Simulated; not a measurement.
# Guessed and relaxed cells of LaP5

The guess for LaP5 was made by a generator: random cell by space group and Wyckoff sites (R3, No. 146). Its size is a rough estimate.

start:

Space group R3:H (No. 146). a = 6.919 Å, b = 6.919 Å, c = 11.270 Å, α = 90.00°, β = 90.00°, γ = 120.00°
```
atom  site  symmetry       x       y       z
  La    3a        3. 0.3333  0.6667  0.5951
   P    3a        3. 0.3333  0.6667  0.3851
   P    9b         1  0.9771  0.6314  0.0768
   P    3a        3. 0.3333  0.6667  0.2104
```

All numbers below come from DFT PBE, scalar-relativistic, plane waves, PAW. Cutoff 420 eV, Gaussian smearing, Γ-centred meshes. Cell and atoms relax first on a coarse mesh, the cell is then made exact in the group found at 0.06 to 0.08 Å, and last on a converged mesh; the steps can't lower the symmetry of their start. No spin polarisation.

end:

Space group R3:H (No. 146). a = 5.967 Å, b = 5.967 Å, c = 14.121 Å, α = 90.00°, β = 90.00°, γ = 120.00°
```csv
atom,site,symmetry,x,y,z
La,3a,3.,0.3333,0.6667,0.5963
P,3a,3.,0.3333,0.6667,0.3679
P,9b,1,0.9798,0.6929,0.1051
P,3a,3.,0.3333,0.6667,0.1412
```

The symmetry stays R3 (No. 146). The volume per atom shrinks by 6.8 %, from 26.0 to 24.2 Å³. The shortest distance goes from 1.97 Å (P–P) to 2.25 Å (P–P). The ratio c/a of the conventional cell changes by a factor of 1.45.

```yaml
Volume_per_atom: 24.19 Å³
Density: 3.36 g/cm³
Formation_energy: −0.29 eV/atom
Gap_on_the_6×6×6_mesh_of_the_6-atom_cell: 0 eV (a metal)
```

Formation energies are uncorrected and refer to the elements' standard structures at the same level. The references include black phosphorus.

The last run used Gaussian smearing of 0.10 eV. The reference form of P is held partly by dispersion forces, which this level lacks. A structure relaxed within its symmetry needn't be a true minimum. Another cell of the same search, in Cm, lies 50 meV/atom lower, so this cell isn't the stable form at this level. A cell as deposited in COD, relaxed alike (P2_1/m), lies 263 meV/atom below the lowest cell that the search refined.

Time and hardware: 4 of the runs behind this (PBE cell relaxation; inputs of 6 to 12 atoms) took 1.8 to 20 min of wall time each, on one thread of Intel Xeon at 2.5 GHz (Skylake/Cascade Lake). Launch command: `dft run input.yaml --threads 1 --pin off --max-ram 2560MiB --backend cpu --events-out ev --progress --plain --runs-dir out`. The hosts were shared, so the times are rough. The program was a development build.
